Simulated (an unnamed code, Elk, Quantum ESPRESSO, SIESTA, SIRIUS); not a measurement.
Li2S: 5 runs at one level of theory

```xyz
3
Lattice="0.0000 2.8445 2.8445 2.8445 0.0000 2.8445 2.8445 2.8445 0.0000" Properties=species:S:1:pos:R:3 pbc="T T T"
S     0.0000    0.0000    0.0000
Li    4.2668    4.2668    4.2668
Li    1.4223    1.4223    1.4223
```

Alike in all runs: task equation of state; functional PBEsol; k mesh 8 × 8 × 8; occupations fermi-dirac, width 0.05 eV; no spin polarisation; no spin-orbit coupling.

```tsv
program and potentials	plane-wave cutoff (eV)	notes	equilibrium volume (Å³/atom)	bulk modulus (GPa)
SIESTA, files PseudoDojo sr-pbesol-0.4.1-standard, DZP (energy shift 0.003 Ry; two zetas on semicore shells)	-	atomic basis	15.50	39.1
SIRIUS, all-electron FP-LAPW, apw+lo standard	-	-	15.06	42.2
Quantum ESPRESSO, PseudoDojo 0.4.1 SR PBEsol standard	1007	-	?	?
Elk, all-electron APW+lo, large basis	-	-	15.06	42.1
unnamed code, all-electron LAPW, scalar-relativistic	-	-	15.06	42.6
```

Problem. Estimate from the other rows what the run with Quantum ESPRESSO, PseudoDojo 0.4.1 SR PBEsol standard gave.

Solution. Equilibrium volume 15.07 Å³/atom; bulk modulus 42.2 GPa. The other rows, which needn't bracket it: equilibrium volume 15.06 to 15.50; bulk modulus 39.1 to 42.6.

The unnamed code was a development build. Quantum ESPRESSO was version 7.5.
